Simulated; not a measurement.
# AlGaN2: the cost of one run

Program: an electronic-structure code. Level of theory: DFT PBE, scalar-relativistic, plane waves, PAW. These are calculated values, not measurements.

### 1 The starting structure

The structure is tetragonal, space group P-4m2 (No. 115). Conventional cell: a = 3.141 Å, b = 3.141 Å, c = 4.424 Å, α = 90.00°, β = 90.00°, γ = 90.00°. Al (site symmetry -4m2) has 4 N at 1.89 Å as nearest neighbours. Around Ga (site symmetry -4m2) lie 4 N at 1.95 Å. N (site symmetry 2mm) is surrounded by 2 Al at 1.89 Å and 2 Ga at 1.95 Å.

Coordinates:

```cif
data_structure
_symmetry_space_group_name_H-M 'P-4m2'
_symmetry_Int_Tables_number 115
_cell_length_a 3.1409
_cell_length_b 3.1409
_cell_length_c 4.4238
_cell_angle_alpha 90.000
_cell_angle_beta 90.000
_cell_angle_gamma 90.000
_cell_volume 43.64
loop_
_atom_site_label
_atom_site_type_symbol
_atom_site_symmetry_multiplicity
_atom_site_Wyckoff_symbol
_atom_site_fract_x
_atom_site_fract_y
_atom_site_fract_z
_atom_site_occupancy
Al1 Al 1 c 0.50000 0.50000 0.50000 1
Ga1 Ga 1 a 0.00000 0.00000 0.00000 1
N1 N 2 g 0.50000 0.00000 0.73826 1
```

The structure comes from the Materials Project (structure only).

### 2 A change within the space group

The change: strain xx, yy, zz, yz, xz, xy = +2.8, +2.8, +8.8, +0.0, +0.0, +0.0 %; atoms moved by 0.03 Å root mean square, at most 0.04 Å.

The input, input.yaml:

```yaml
crystal:
  lattice:
    - [3.2283504745, 0.0, 0.0]
    - [0.0, 3.2283504745, 0.0]
    - [0.0, 0.0, 4.812472103]
  atoms:
    - { symbol: Al, position: [0.5, 0.5, 0.5] }
    - { symbol: Ga, position: [0.0, 0.0, 0.0] }
    - { symbol: "N", position: [0.5, 0.0, 0.7478552171] }
    - { symbol: "N", position: [0.0, 0.5, 0.2521447829] }
basis:
  ecutwfc: 420
kpoints:
  mp_grid: { grid: [10, 10, 6] }
hamiltonian:
  xc: pbe
scf:
  occupations: { method: gaussian, width: 0.02 }
output:
  forces: true
  stress: true
  eigenvalues: true
```

The run is started by

```
dft run input.yaml --threads 1 --pin off --max-ram 1331MiB --backend cpu --events-out ev --progress --plain --runs-dir out
```

Q: Estimate wall time and peak memory on 1 thread of an x86-64 CPU, shared host.

About 13 s, with a peak of 0.4 GiB.
